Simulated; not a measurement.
## TiSi: opening a crack plane

TiSi, Cmmm, a = 3.601 Å, b = 4.143 Å, c = 3.789 Å. The structure is a COD entry; whether it is the stable form wasn't checked. The program: PBEsol, PAW, 420 eV, Γ-centred 9×11×3 mesh on 16 atoms, Gaussian smearing 0.15 eV; no spin polarisation. One cut on (00-1) per cell of 16 atoms is opened rigidly by x, between planes of Ti and Si that stand 1.89 Å apart; y is the energy per area (14.918 Å², 1 eV/Å² = 16.02 J/m²).

| x (Å) | y (J/m²) |
| --- | --- |
| 0.00 | 0.000 |
| 0.25 | 0.285 |
| 0.50 | 0.926 |
| 0.75 | ? |
| 1.00 | 2.454 |
| 1.50 | 3.707 |
| 2.00 | 4.537 |
| 3.00 | 5.282 |
| 4.50 | 5.471 |
| 6.00 | 5.482 |

**Question.** Fit the universal binding curve y = W[1 − (1 + x/l) e^(−x/l)] to the other rows, give the peak stress, and predict the missing value.

**Answer.** Least squares gives W = 5.54 J/m² and l = 0.655 Å. The stress dy/dx peaks at x = l with W/(e l) = 31.1 GPa, for rigid faces. At x = 0.75: x/l = 1.145, y = 1.759 J/m². The run gave 1.695 J/m², so the fit is 0.064 J/m² too high, within twice the rms miss on the fitted rows (0.046 J/m²).

Cost: 12 runs of about 12 core-minutes in all, on Intel Xeon 6975P-C (Granite Rapids) (shared hosts).